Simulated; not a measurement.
# Polymorphs of PtI3

Computed with DFT PBE, scalar-relativistic, plane waves, PAW. All cells share a 420 eV cutoff and Γ-centred k meshes spaced at most about 0.3 Å⁻¹ (about 0.25 or finer for metals, 2π included). No spin polarisation.

Energies over the elements count from the elements' standard structures at the same level, with no fitted energy shifts.

These are static total energies at zero pressure. Only the structures computed here compete, so a lower one can exist. Spin–orbit coupling, which can matter for I and Pt, is left out. Kohn–Sham gaps at this level usually fall short of measured ones. The missing spin–orbit coupling can work the other way here. In Pm-3m at 42.4 Å³/atom, Im-3m, Fm-3m, Pm-3m at 29.0 Å³/atom an odd number of electrons in the primitive cell allows no gap without spin; a larger cell or a magnetic state could open one. A magnetic state wasn't ruled out in cells without spin, among them Pm-3m at 42.4 Å³/atom, Im-3m, Fm-3m, Pm-3m at 29.0 Å³/atom. The reference form of I is held partly by dispersion forces, which this level lacks.

Invented guesses and database cells were relaxed alike, and ends that match in structure were merged. ΔE counts from the first row. Coordination counts I atoms around Pt (those within 1.25 times the shortest such distance or 1.15 times the sum of covalent radii; a plus sign parts nearer from farther groups; the shortest distance is added where it is long for a bond; a slash parts the counts of unlike sites). The ends were matched against large subsets of the Crystallography Open Database and the Materials Project, so a missing match doesn't prove that a structure is unreported.

| # | reached from | type and space group | atoms | Å³/atom | coordination | ΔE (meV/atom) | gap on mesh (eV) | in databases |
| --- | --- | --- | --- | --- | --- | --- | --- | --- |
| 1 | a Materials Project cell | C2/c (No. 15) | 16 | 36.9 | Pt 4+2/6 | 0 | 0.31 | Materials Project |
| 2 | AlF3 type (R-3c) | AlF3, R-3c (No. 167) | 8 | 33.6 | Pt 6 | 118 | 0.00 | no match |
| 3 | ReO3 type (Pm-3m) | ReO3, Pm-3m (No. 221) | 4 | 42.4 | Pt 6 | 285 | 0.00 | no match |
| 4 | Sb3Au type (Im-3m) | Im-3m (No. 229) | 4 | 31.1 | Pt 6 | 834 | 0.00 | no match |
| 5 | BiF3 (D0_3) type (Fm-3m) | BiF3 (D0_3), Fm-3m (No. 225) | 4 | 28.0 | Pt 8+6 from 3.3 Å | 1024 | 0.00 | no match |
| 6 | A15 type (Pm-3n) | Pm-3n (No. 223) | 8 | 30.2 | Pt 12 from 3.5 Å | 1124 | 0.00 | no match |
| 7 | Cu3Au (L1_2) type (Pm-3m) | Pm-3m (No. 221) | 4 | 29.0 | Pt 12 from 3.4 Å | 1227 | 0.00 | no match |

The lowest: Space group C2/c (No. 15), monoclinic, a = 7.203 Å, b = 12.316 Å, c = 13.569 Å, β = 101.6°. Around Pt on a site of symmetry 2 lie 6 I at 2.68–2.78 Å; around Pt on a site of symmetry -1 lie 4 I at 2.64–2.65 Å and 2 I at 3.25 Å; I on its first site has 1 Pt at 2.71 Å; I on its second site is surrounded by 2 Pt at 2.65–2.78 Å; I on its third site has 2 Pt at 2.64–2.68 Å. Its energy over the elements is −0.147 eV/atom. It lies below the elements, which doesn't yet make it stable against other compounds or structures. Materials Project cells can be hypothetical, and an observed structure of this formula, if there is one, may be missing.

```cif
data_structure
_symmetry_space_group_name_H-M 'C2/c'
_symmetry_Int_Tables_number 15
_cell_length_a 7.2027
_cell_length_b 12.3159
_cell_length_c 13.5692
_cell_angle_alpha 90.000
_cell_angle_beta 101.556
_cell_angle_gamma 90.000
_cell_volume 1179.30
loop_
_atom_site_label
_atom_site_type_symbol
_atom_site_symmetry_multiplicity
_atom_site_Wyckoff_symbol
_atom_site_fract_x
_atom_site_fract_y
_atom_site_fract_z
_atom_site_occupancy
Pt1 Pt 4 e 0.50000 0.59713 0.25000 1
Pt2 Pt 4 d 0.25000 0.25000 0.50000 1
I1 I 8 f 0.87213 0.93959 0.35866 1
I2 I 8 f 0.58844 0.24520 0.61988 1
I3 I 8 f 0.33743 0.89832 0.87624 1
```

The second: Space group R-3c (No. 167), trigonal, a = 7.009 Å, c = 18.944 Å. Pt has 6 I at 2.77 Å; I has 2 Pt at 2.77 Å. Counting I atoms around Pt, the first has Pt 4+2/6 and the second has Pt 6. Cells relaxed within their symmetry can be saddle points.

```cif
data_structure
_symmetry_space_group_name_H-M 'R-3c:H'
_symmetry_Int_Tables_number 167
_cell_length_a 7.0093
_cell_length_b 7.0093
_cell_length_c 18.9443
_cell_angle_alpha 90.000
_cell_angle_beta 90.000
_cell_angle_gamma 120.000
_cell_volume 806.03
loop_
_atom_site_label
_atom_site_type_symbol
_atom_site_symmetry_multiplicity
_atom_site_Wyckoff_symbol
_atom_site_fract_x
_atom_site_fract_y
_atom_site_fract_z
_atom_site_occupancy
Pt1 Pt 6 b 0.66667 0.33333 0.33333 1
I1 I 18 e 0.35079 0.00000 0.25000 1
```

Some types were kept out of the candidates beforehand, so the set may lack a known form.
